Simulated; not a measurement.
Method: DFT PBE, scalar-relativistic, plane waves, PAW. All cells share a 420 eV cutoff and Γ-centred k meshes spaced at most about 0.3 Å⁻¹ (2π included). No spin polarisation.

These are static total energies at zero pressure.

Two relaxed structures of KI:

A.

```xyz
2
Lattice="4.3400 0.0000 0.0000 0.0000 4.3400 0.0000 0.0000 0.0000 4.3400" Properties=species:S:1:pos:R:3 pbc="T T T"
K     0.0000    0.0000    0.0000
I     2.1700    2.1700    2.1700
```

B.

```xyz
4
Lattice="6.9339 0.0000 0.0000 0.0000 6.9339 0.0000 0.0000 0.0000 9.1489" Properties=species:S:1:pos:R:3 pbc="T T T"
K     3.4670    0.0000    9.0909
K     0.0000    3.4670    0.0579
I     0.0000    0.0000    0.0000
I     3.4670    3.4670    0.0000
```

Question: Which would you expect to be lower, and how large is the difference?

Answer: A is lower, by 67 meV/atom. A has the caesium chloride type, space group Pm-3m (No. 221), 40.9 Å³/atom and a gap of 3.25 eV on its mesh; B has space group P4/nmm (No. 129), 110.0 Å³/atom and a gap of 3.87 eV. Counting I atoms around K (those within 1.25 times the shortest such distance or 1.15 times the sum of covalent radii), A has K 8 and B has K 4. In A, around K lie 8 I at 3.76 Å and 6 K at 4.34 Å; I has 8 K at 3.76 Å and 6 I at 4.34 Å. In B, around K lie 4 I at 3.47 Å; around I lie 4 K at 3.47 Å. Origin: A, reached from a Materials Project cell, among other starts; B, invented. The lowest form computed isn't among them: it has the rock salt type, space group Fm-3m (No. 225), 46.2 Å³/atom, is reached from a cell as deposited in COD and lies 70 meV/atom below the best shown. Checks on A: no imaginary mode on a 1×1×2 q mesh.

No dispersion correction is applied, so the spacing and binding between layers, chains or molecules are poorly described (P4/nmm), and this can change margins and order among such cells. Spin–orbit coupling, which can matter for I, is left out. Kohn–Sham gaps at this level usually fall short of measured ones. The missing spin–orbit coupling can work the other way here. Cells relaxed within their symmetry can be saddle points. Some structure types and database cells were kept out of the candidates from the start, so a known form may be missing.
